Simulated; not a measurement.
## Stability checks on a candidate for TiBr2

It was relaxed at this level from a cell as deposited in COD.

All numbers below come from DFT PBE, scalar-relativistic, plane waves, PAW. The final run on the 3-atom cell used 420 eV, a Γ-centred 12×12×6 mesh, 0.10 eV smearing and collinear spin.

```yaml
crystal:
  lattice:
    - [3.73701, 0.00000, 0.00000]
    - [-1.86851, 3.23635, 0.00000]
    - [0.00000, 0.00000, 7.44156]
  atoms:
    - { symbol: Ti, position: [0.00000, 0.00000, 0.00000] }
    - { symbol: Br, position: [0.33333, 0.66667, 0.21452] }
    - { symbol: Br, position: [0.66667, 0.33333, 0.78548] }
```

Energies over the elements count from the elements' standard structures at the same level, with no fitted energy shifts. The references include crystalline Br.

**Question.** These tests were run: energy against the elements; phonons on a 2×2×1 q mesh. What do they show?

**Answer.**

```csv
test,result
energy against the elements,−1.07 eV/atom
phonons on a 2×2×1 q mesh,imaginary modes down to 62i cm⁻¹
```

It fails one test: phonons on a 2×2×1 q mesh. So it isn't even a local minimum.

Weakly bound directions are ill-defined at this level, which has no dispersion term. No Hubbard U is applied to the open shell of Ti. The reference form of Br is held partly by dispersion forces, which this level lacks. The magnetic state reached may not be the lowest. The run for the phonons used a 12×12×6 k mesh and Gaussian smearing of 0.20 eV. The cell carries site moments Ti 1.5 μB. Another cell of TiBr2 relaxed alike but without spin, in P-6m2, lies 65 meV/atom lower, so this cell isn't the stable form at this level.

Wall-clock times, where recorded: PBE single point (3 atoms), 7.4 s; PBE cell relaxation (3 runs, 3 atoms), 32 s to 5.2 min each; PBE phonon run, 16 min. They ran on one thread of Arm Neoverse V2. Launch command: `dft run input.yaml --threads 1 --pin off --max-ram 2560MiB --backend cpu --events-out ev --progress --plain --runs-dir out`. Each time covers all that its run computed. The hosts were shared, so the times are rough. The program was a development build.
